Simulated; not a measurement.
**SrCoO3 (Pm-3m): equation of state**

An exercise on one series of results from a longer session: the logs are not shown, and one member is left open.

Program: an electronic-structure code. Level of theory: DFT PBE, scalar-relativistic, plane waves, PAW. These are calculated values, not measurements.

Spin polarisation is switched off on purpose; where the compound carries moments, volume, stiffness and gap are then not the real material's.

## Starting point

The structure is cubic, space group Pm-3m (No. 221). The conventional cell has a = 3.806 Å, b = 3.806 Å, c = 3.806 Å, α = 90.00°, β = 90.00°, γ = 90.00°. Around Sr (site symmetry m-3m) lie 12 O at 2.69 Å. Co (site symmetry m-3m) has 6 O at 1.90 Å as nearest neighbours. O (site symmetry 4/mmm) has 2 Co at 1.90 Å and 4 Sr at 2.69 Å as nearest neighbours.

As a file:

```cif
data_structure
_symmetry_space_group_name_H-M 'P 1'
_symmetry_Int_Tables_number 1
_cell_length_a 3.8057
_cell_length_b 3.8057
_cell_length_c 3.8057
_cell_angle_alpha 90.000
_cell_angle_beta 90.000
_cell_angle_gamma 90.000
_cell_volume 55.12
loop_
_atom_site_label
_atom_site_type_symbol
_atom_site_fract_x
_atom_site_fract_y
_atom_site_fract_z
_atom_site_occupancy
Sr1 Sr 0.00000 0.00000 0.00000 1
Co1 Co 0.50000 0.50000 0.50000 1
O1 O 0.50000 0.50000 0.00000 1
O2 O 0.00000 0.50000 0.50000 1
O3 O 0.50000 0.00000 0.50000 1
```

An earlier run at PBE left this cell at 11.024 Å³/atom and 0.08 GPa (8×8×8 mesh).

Volume factors to run: 0.980, 1.020, 0.960, 1.040.

Set-up of the first run:

input.yaml

```yaml
crystal:
  lattice:
    - [3.7801489623, 0.0, 0.0]
    - [0.0, 3.7801489623, 0.0]
    - [0.0, 0.0, 3.7801489623]
  atoms:
    - { symbol: Sr, position: [0.0, 0.0, 0.0] }
    - { symbol: Co, position: [0.5, 0.5, 0.5] }
    - { symbol: O, position: [0.5, 0.5, 0.0] }
    - { symbol: O, position: [0.0, 0.5, 0.5] }
    - { symbol: O, position: [0.5, 0.0, 0.5] }
basis:
  ecutwfc: 420
  ecutrho_ratio: 4
kpoints:
  mp_grid: { grid: [8, 8, 8] }
hamiltonian:
  xc: pbe
scf:
  occupations: { method: gaussian, width: 0.05 }
output:
  forces: true
  stress: true
  eigenvalues: true
```

On the command line:

```
$ dft run input.yaml --threads 1 --pin off --max-ram 2560MiB --backend cpu --events-out ev --progress --plain --runs-dir out
```

Among the steps run: Scaling the volume by 0.980; Scaling the volume by 1.020; Volume × 0.960; Volume × 1.040.

One of the session's tables, all rows but one given; the rest of the session is left out.

It belongs to the step «Energy and pressure against volume». 

| volume (Å³/atom) | energy (meV/atom) | pressure (GPa) |
| --- | --- | --- |
| 10.583 | 9.66 | 7.25 |
| 10.803 | ? | ? |
| 11.024 | 0.00 | 0.08 |
| 11.244 | 2.04 | -2.94 |
| 11.465 | 8.10 | -5.62 |

Estimate the missing values for volume (Å³/atom) = 10.803.

Worked estimate for «energy (meV/atom)». A straight line through the neighbours (10.583, 9.66) and (11.024, 0.00) gives 9.66 + (0.00 − 9.66) × (10.803 − 10.583) / (11.024 − 10.583) = 4.84; a parabola fitted to 3 rows on both sides gives 2.55.

The run gave: energy (meV/atom): 2.34; pressure (GPa): 3.46. In «energy (meV/atom)» the line misses by +2.50 and the parabola by +0.21.

Timing: 5 of the runs behind this (inputs of 5 atoms) took 3.9 to 53 s of wall time each (median 5.9 s), on one thread of Intel Xeon at 2.7 GHz. The hosts were shared, and the program was a development build.
